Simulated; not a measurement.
# Fe$_{2}$O$_{3}$: checking an input

System: Fe$_{2}$O$_{3}$, the coordinates of a database entry, unrelaxed (space group R-3c); the cell holds 10 atoms. Forces or pressure are large there, so the entry is far from the computed equilibrium and may be faulty or of a sample under other conditions. Source: COD entry 1546383; it may be a high-temperature, high-pressure or metastable form.

Method: DFT, PBE+U, PAW, plane waves, scalar-relativistic.

```yaml
crystal:
  lattice:
    - [2.51500048, 1.4520362, 4.58333]
    - [-2.51500048, 1.4520362, 4.58333]
    - [0.0, -2.90407241, 4.58333]
  atoms:
    - { symbol: O, position: [0.75, 0.106, 0.394] }
    - { symbol: O, position: [0.394, 0.75, 0.106] }
    - { symbol: O, position: [0.106, 0.394, 0.75] }
    - { symbol: O, position: [0.25, 0.894, 0.606] }
    - { symbol: O, position: [0.606, 0.25, 0.894] }
    - { symbol: O, position: [0.894, 0.606, 0.25] }
    - { symbol: Fe, position: [0.8527, 0.8527, 0.8527], spin: 4.0 }
    - { symbol: Fe, position: [0.6473, 0.6473, 0.6473], spin: 4.0 }
    - { symbol: Fe, position: [0.1473, 0.1473, 0.1473], spin: 4.0 }
    - { symbol: Fe, position: [0.3527, 0.3527, 0.3527], spin: 4.0 }
magnetization:
  spin_polarized: true
hamiltonian:
  xc: pbe
  pseudopotentials: { kind: paw }
  hubbard: { sites: [{ species: Fe, l: d, u_eff: 3.6 }] }
basis:
  ecutwfc: 420
kpoints:
  mp_grid: { grid: [4, 4, 4] }
scf:
  occupations: { method: fermi_dirac, width: 0.05 }
  lower_state_search: "off"
  algorithm: density_mixing
  max_iter: 60
  mixing: { algorithm: anderson, ndim: 8, beta: 1.2 }
output:
  forces: true
  stress: true
```

A semilocal functional without U tends to delocalise d and f electrons, and can give a metal where the real compound is an insulator. Gaps of semilocal functionals run low against measured ones. Only one magnetic start was run, with no search, so the state need not be the lowest.

Launched as:
```sh
dft run input.yaml --threads 2 --pin off --max-ram 5120MiB --backend cpu --events-out ev --progress --plain --runs-dir out
```

Machine: 2 threads of Intel(R) Xeon(R) Platinum 8375C CPU @ 2.90GHz (Ice Lake), with other jobs on the host.

Question: Does the program run this input?

Answer: No, it refuses it: invalid value for `scf.mixing.beta`: must be finite and in (0, 1]; got 1.2

Question: What has to change?

Answer: The setting at fault is “Anderson, β 1.2, history 8”: with the default settings (MSR1 mixing, preconditioner Kerker) the same cell converges in 12 iterations, ferromagnetic, site moments O1 0.42, O2 0.42, O3 0.42, O4 0.42, O5 0.42, O6 0.42, Fe7 3.75, Fe8 3.75, Fe9 3.75, Fe10 3.75 μB, total 19.99 μB per cell, a gap of 0.32 eV on the k-mesh. Changes that cure it: β lowered to 0.3 (18 iterations).
